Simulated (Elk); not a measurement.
## HgTe (Coloradoite): equation of state with PBEsol

**Measured values to compare with.**

From a printed reference work, monograph, for a bulk crystal of HgTe: bulk modulus 43 GPa.

HgTe (Coloradoite):

```xyz
2
Lattice="0.0000 3.2145 3.2145 3.2145 0.0000 3.2145 3.2145 3.2145 0.0000" Properties=species:S:1:pos:R:3 pbc="T T T"
Hg    0.0000    0.0000    0.0000
Te    4.8217    4.8217    4.8217
```

```
Program             : Elk 11.2.3 (patched build)
Task                : equation of state
Functional          : PBEsol
Potentials or basis : APW+lo converged
rgkmax              : 10
k mesh              : 7 × 7 × 7
Occupations         : fermi-dirac, width 0.05 eV
Spin                : no spin polarisation
```

```json
{
 "Equilibrium volume": "34.54 Å³/atom",
 "Bulk modulus": "42 GPa",
 "Pressure derivative of the bulk modulus": "5.1"
}
```

Energy against volume, from the lowest point:
| volume (Å³/atom) | energy (meV/atom) |
| --- | --- |
| 31.223 | 51.20 |
| 31.887 | 31.35 |
| 32.551 | 16.83 |
| 33.215 | 7.14 |
| 33.880 | 1.63 |
| 34.544 | 0.00 |
| 35.208 | 1.61 |

All runs of the series together: 14 min on 4 threads of Intel(R) Xeon(R) Processor @ 2.50GHz (Skylake/Cascade Lake), on a shared host.

Against the measured bulk modulus of HgTe, 43 GPa (a printed reference work, monograph), the calculated 42 GPa is off by -2.3 %. The fit is for a static lattice scaled at fixed shape and fixed fractional positions.

The run has no spin-orbit coupling, so splittings on Hg, Te are missing.
